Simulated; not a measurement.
PtS: the effect of functional

PtS:

```
Pt S
1.0
     3.49446    0.00000    0.00000
     0.00000    3.49446    0.00000
     0.00000    0.00000    6.11629
Pt S
2 2
Cartesian
  0.0000 1.7472 0.0000
  1.7472 0.0000 3.0581
  0.0000 0.0000 1.5291
  0.0000 0.0000 4.5872
```

The cell comes from a database or a generator and needn't be the stable form of this composition.

Alike in all runs:

| Item | Value |
| --- | --- |
| Program | unnamed code |
| Task | band structure |
| Potentials or basis | all-electron LAPW, scalar-relativistic |
| Cutoff | 281 eV (chosen from the basis error) |
| Basis error allowed | 0.002 eV/atom |
| k mesh | 8 × 8 × 5 |
| Occupations | fermi-dirac, width 0.05 eV |
| Spin | no spin polarisation |

```csv
functional,gap on the mesh (eV),pressure (GPa)
LDA,?,?
PBEsol,0.45,-3.0
r2SCAN,0.81,0.0
```

What does the run with functional LDA give?

gap on the mesh 0.41 eV; pressure -5.9 GPa.

Caveats: spin-orbit coupling is left out, which moves the levels of the heavy elements.

Runs at the PBE level aren't shown here.

Wall time of the runs with 4 atoms in the input: r2SCAN band structure, 40 s; PBEsol band structure, 41 s; LDA band structure, 41 s. They ran on 2 threads of Intel Xeon Platinum 8259CL (Skylake/Cascade Lake). This isn't a like-for-like benchmark. The hosts were shared with other jobs. The program was a development build.
